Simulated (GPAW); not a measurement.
The system is TiSe2.

```
Se Ti
1.0
     3.53600    0.00000    0.00000
    -1.76800    3.06227    0.00000
     0.00000    0.00000    6.00400
Se Ti
2 1
Direct
  0.66667 0.33333 0.74480
  0.33333 0.66667 0.25520
  0.00000 0.00000 0.00000
```

| Property | Result |
| --- | --- |
| Program | GPAW 26.7.0 |
| Task | relaxation of cell and atoms |
| Functional | AM05 |
| Potentials or basis | PAW data sets generated in the run's folder for this functional |
| Cutoff | 600 eV |
| Basis | pw |
| k mesh | 6 × 6 × 3 |
| Occupations | fermi-dirac, width 0.05 eV |
| Spin | no spin polarisation |

At the start: pressure -2.1 GPa; volume 21.67 Å³/atom.

**Question.** How do energy, volume and symmetry change on relaxing?

**Answer.** Over 12 steps the energy falls by 7.1 meV/atom and the volume is 21.60 Å³/atom (-0.3 %); space group P-3m1 (No. 164, to 0.05 Å).

Step by step:
| step | energy change (eV) | largest force (eV/Å) | pressure (GPa) | volume (Å³) |
| --- | --- | --- | --- | --- |
| 1 | 0.0000 | 0.1181 | -2.06 | 65.01 |
| 2 | -0.0039 | 0.0684 | -1.67 | 64.75 |
| 3 | -0.0119 | 0.1501 | 0.23 | 63.52 |
| 4 | -0.0129 | 0.1371 | 0.28 | 63.42 |
| 5 | -0.0166 | 0.0127 | 0.15 | 63.07 |
| 6 | -0.0167 | 0.0165 | 0.09 | 63.12 |
| 7 | -0.0169 | 0.0217 | 0.02 | 63.20 |
| 8 | -0.0172 | 0.0274 | -0.07 | 63.35 |
| 9 | -0.0179 | 0.0315 | -0.18 | 63.61 |
| 10 | -0.0190 | 0.0285 | -0.23 | 63.99 |
| 11 | -0.0201 | 0.0165 | -0.16 | 64.39 |
| 12 | -0.0212 | 0.0035 | -0.02 | 64.81 |

Final structure:
```
Se Ti
1.0
     3.47361    0.00000    0.00000
    -1.73681    3.00824    0.00000
     0.00000    0.00000    6.20210
Se Ti
2 1
Direct
  0.66667 0.33333 0.75039
  0.33333 0.66667 0.24961
  0.00000 0.00000 0.00000
```

Caveat: the real-space grid changes only in steps as the cell moves; this functional lacks dispersion, which binds the layers, so the pressure and a relaxed spacing across them are unreliable.

The AM05 cell relaxation behind this (3 atoms in its input) needed 2.6 min of wall time on one thread of Arm Neoverse V2. The host was shared with other jobs.
